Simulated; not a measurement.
**TlCu2S2 (Thalcusite): the effect of target pressure**

TlCu2S2 (Thalcusite):

```xyz
5
Lattice="-1.8885 1.8885 6.6895 1.8885 -1.8885 6.6895 1.8885 1.8885 -6.6895" Properties=species:S:1:pos:R:3 pbc="T T T"
Tl    0.0000    0.0000    0.0000
Cu    1.8885    0.0000    3.3448
Cu    0.0000    1.8885    3.3448
S     0.0000    0.0000    8.5626
S     0.0000    0.0000    4.8165
```

Alike in all runs:

| Quantity | Value |
| --- | --- |
| Program | unnamed code |
| Task | relaxation of cell and atoms |
| Functional | PBEsol |
| Potentials or basis | built-in PAW |
| Cutoff | 420 eV (not typed: the program's choice for these potentials) |
| k mesh | 10 × 10 × 10 |
| Occupations | fermi-dirac, width 0.05 eV |
| Spin | no spin polarisation |

Each run relaxes the cell or the atoms first.

Problem. One run gave: relaxed volume 15.92 Å³/atom. Which target pressure did it use?
A. 2 GPa
B. 0 GPa
C. 30 GPa
D. 10 GPa
E. 5 GPa

Solution. D.

| target pressure | relaxed volume (Å³/atom) |
| --- | --- |
| 0 GPa | 18.31 |
| 2 GPa | 17.65 |
| 5 GPa | 16.88 |
| 10 GPa | 15.92 |
| 20 GPa | 14.67 |
| 30 GPa | 13.83 |

Caveats: the plane-wave basis is chosen anew once the cell has moved, so the energies of steps on either side of that aren't comparable; the run has no spin polarisation; the PAW data sets come from PBE, with cores solved anew for the run's functional, which leaves a small shift of forces and pressure; the volume moved by over 15 % (some runs).

Run times: 6 timed runs behind this (PBEsol cell relaxation; inputs of 5 atoms) took 76 s to 2.2 min of wall time each (median 94 s), on 2 threads of Arm Neoverse V1. Launch command: `dft run input.yaml --threads 2 --pin off --max-ram 5632MiB --backend cpu --events-out ev --progress --plain --runs-dir out`. The hosts were shared, and the program was a development build.
